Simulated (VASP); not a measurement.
The system is TiCl3.

```xyz
8
Lattice="6.2700 0.0000 0.0000 -3.1350 5.4300 0.0000 0.0000 0.0000 5.8200" Properties=species:S:1:pos:R:3 pbc="T T T"
Ti    0.0000    0.0000    2.9100
Ti    0.0000    0.0000    0.0000
Cl   -2.1475    3.7195    4.3650
Cl    2.1475    3.7195    1.4550
Cl    4.2950    0.0000    4.3650
Cl   -0.9875    1.7104    1.4550
Cl    0.9875    1.7104    4.3650
Cl    1.9750    0.0000    1.4550
```

```yaml
Program: VASP 6.6.1
Task: single point
Functional: PBE
Potentials_or_basis: VASP PAW PBE potentials, release 64 (Ti_sv, Cl)
Cutoff: 520 eV
k_mesh: 5 × 5 × 5
Occupations: fermi-dirac, width 0.05 eV
Spin: no spin polarisation
```

On this cell: pressure -1.9 GPa; largest force 0.597 eV/Å; band gap on the k mesh 0.19 eV, indirect (least direct gap 0.22 eV).

The same run follows on a disturbed copy (atoms moved at random, drawn with an rms of 0.05 Å):

```xyz
8
Lattice="6.2700 0.0000 0.0000 -3.1350 5.4300 0.0000 0.0000 0.0000 5.8200" Properties=species:S:1:pos:R:3 pbc="T T T"
Ti   -0.0186   -0.0495    2.9146
Ti    0.0336   -0.0198    0.0219
Cl   -2.1483    3.7236    4.3405
Cl    2.1824    3.6835    1.5279
Cl    4.2816   -0.0233    4.3973
Cl   -0.9752    1.7097    1.4236
Cl    0.9932    1.6978    4.3870
Cl    1.9668   -0.0513    1.4357
```

Problem. What does the disturbed cell give?

Solution. The energy moves by +4.5 meV/atom; pressure -1.7 GPa; largest force 0.775 eV/Å; band gap on the k mesh 0.19 eV, indirect (least direct gap 0.21 eV).

Forces in eV/Å, atoms in the order of the input:
```
Ti  -0.004  0.441 -0.022
Ti  -0.315  0.117 -0.028
Cl  -0.183  0.305  0.144
Cl   0.152  0.404 -0.268
Cl   0.758 -0.010 -0.053
Cl   0.349 -0.677  0.148
Cl  -0.347 -0.633 -0.070
Cl  -0.409  0.052  0.149
```

Stress tensor (GPa, compression positive):
```
-1.11  0.05  0.43
 0.05 -1.22  0.26
 0.43  0.26 -2.89
```

Caveats: an odd mesh through Γ misses points on the zone boundary, where band edges often lie.

Of two timed runs behind this (PBE single point; inputs of 8 atoms), the shorter needed 2.1 min of wall time and the longer 12 min, on one MPI rank of Intel Xeon Platinum 8488C (Sapphire Rapids). Launch command: `mpirun -np 1 vasp_std > vasp.out`. The hosts were shared with other jobs, which can slow a run.
